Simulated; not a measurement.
**In2O3: Hf on an In site**

Computed with a plane-wave PAW code (scalar-relativistic, PAW set soft_2): PBEsol, collinear spin where a state has unpaired electrons to hold, 420 eV cutoff, k-mesh 2×2×2 shifted by half a step.

The relaxed host crystal (Kohn–Sham gap 1.11 eV over the whole zone):

```
In O
1.0
     2.75622    1.59130    4.84570
    -2.75622    1.59130    4.84570
     0.00000   -3.18261    4.84570
In O
4 6
Direct
  0.64255 0.64255 0.64255
  0.85745 0.85745 0.85745
  0.35745 0.35745 0.35745
  0.14255 0.14255 0.14255
  0.04586 0.75000 0.45414
  0.75000 0.45414 0.04586
  0.45414 0.04586 0.75000
  0.95414 0.25000 0.54586
  0.54586 0.95414 0.25000
  0.25000 0.54586 0.95414
```

Supercell of 40 atoms, rows of the matrix [[-1,1,1],[1,-1,1],[1,1,-1]] times the cell vectors; Hf on an In site at (0.643, 0.643, 0.643) in fractions of the cell above. Atoms are relaxed at the host's cell; charged cells sit in a uniform background.

Distances from the Hf atom (Å), by shell of the perfect crystal:

| shell | perfect crystal | charge +1 | charge 0 |
| --- | --- | --- | --- |
| 3 O | 2.13 | 2.04 | 2.03 |
| 3 O | 2.26 | 2.18 | 2.18 |
| 1 In | 3.12 | 3.15 | 3.16 |
| 3 In | 3.26 | 3.28 | 3.28 |

```json
{"charge": "+1", "moment of the cell (μB)": "0.00", "moment on Hf (μB)": "0.00", "gap of the cell on the mesh (eV)": "2.63", "carriers": "none in the bands"}
{"charge": "0", "moment of the cell (μB)": "0.00", "moment on Hf (μB)": "0.00", "gap of the cell on the mesh (eV)": "0.00", "carriers": "in a band of the host or near its edge"}
```

On this mesh the host's own supercell has a gap of 2.53 eV.

At charge 0 a carrier lies in a band of the host or at its edge (levels aligned by the semicore states), so it isn't shown to be bound to the defect (semilocal functionals spread carriers too far and can miss a bound one), and no level is taken from that state.

No formation energy is given for the neutral state, since the neutral cell holds a carrier in a band.

No transition between neighbouring charges can be given. At the conduction band bottom the charges +1 and 0 tie once band filling is counted. Lowest charge for a Fermi level at the valence band top: +1, at mid gap: +1 (among the charges +1, 0). With the Fermi level at the valence band top the state +1 costs -7.08 eV, and -6.52 eV with the Fermi level at mid gap, which lies 0.56 eV above the valence band top; atoms are taken from and to the elements' standard states, where compounds of them would form first, so a negative cost isn't reached.

Relaxed cell at charge +1:

```
In2O3 Hf_In charge 1
1.0
    -5.5124   -3.1826    4.8457
     5.5124   -3.1826    4.8457
     0.0000    6.3652    4.8457
Hf In O
1 15 24
Direct
  0.6453 0.6453 0.6453
  0.1426 0.1434 0.6406
  0.1434 0.6406 0.1426
  0.6406 0.1426 0.1434
  0.8623 0.8623 0.8623
  0.3565 0.3571 0.8565
  0.3571 0.8565 0.3565
  0.8565 0.3565 0.3571
  0.3577 0.3577 0.3577
  0.8598 0.8597 0.3556
  0.8597 0.3556 0.8598
  0.3556 0.8598 0.8597
  0.1434 0.1434 0.1434
  0.6417 0.6436 0.1406
  0.6436 0.1406 0.6417
  0.1406 0.6417 0.6436
  0.6021 0.2488 0.3986
  0.1021 0.7488 0.3997
  0.1028 0.2481 0.8972
  0.6035 0.7490 0.8915
  0.2488 0.3986 0.6021
  0.7490 0.8915 0.6035
  0.7488 0.3997 0.1021
  0.2481 0.8972 0.1028
  0.3986 0.6021 0.2488
  0.8972 0.1028 0.2481
  0.8915 0.6035 0.7490
  0.3997 0.1021 0.7488
  0.4102 0.7434 0.6005
  0.8958 0.2497 0.6035
  0.8968 0.7475 0.1039
  0.3978 0.2513 0.1009
  0.6005 0.4102 0.7434
  0.1039 0.8968 0.7475
  0.1009 0.3978 0.2513
  0.6035 0.8958 0.2497
  0.7434 0.6005 0.4102
  0.2513 0.1009 0.3978
  0.2497 0.6035 0.8958
  0.7475 0.1039 0.8968
```

Caveats: at charge 0: net starting moment lost, the odd electron ends without a moment, so a state with one unpaired electron may lie lower; semilocal functionals make gaps too small, which shifts levels too; small supercell, so energies and levels can be off by tenths of an eV; the atoms kept the symmetry of the start, so a distorted state could lie lower.

Cost: 6 of the runs behind this took 3 s to 1.9 min of wall time each (median 17 s), on 8 threads of AMD EPYC 7B13 (Zen 3). For example: PBEsol single point (40 atoms), 3 s; PBEsol cell relaxation (10 atoms), 8.3 s; PBEsol relaxation (2 runs, 40 atoms), 25 to 97 s each; PBEsol phonon run, 1.9 min. Launch command: `dft run input.yaml --threads 8 --pin off --max-ram 16384MiB --backend cpu --events-out ev --progress --plain --runs-dir out`. This isn't a like-for-like benchmark. The machines were shared, and the program was a development build.
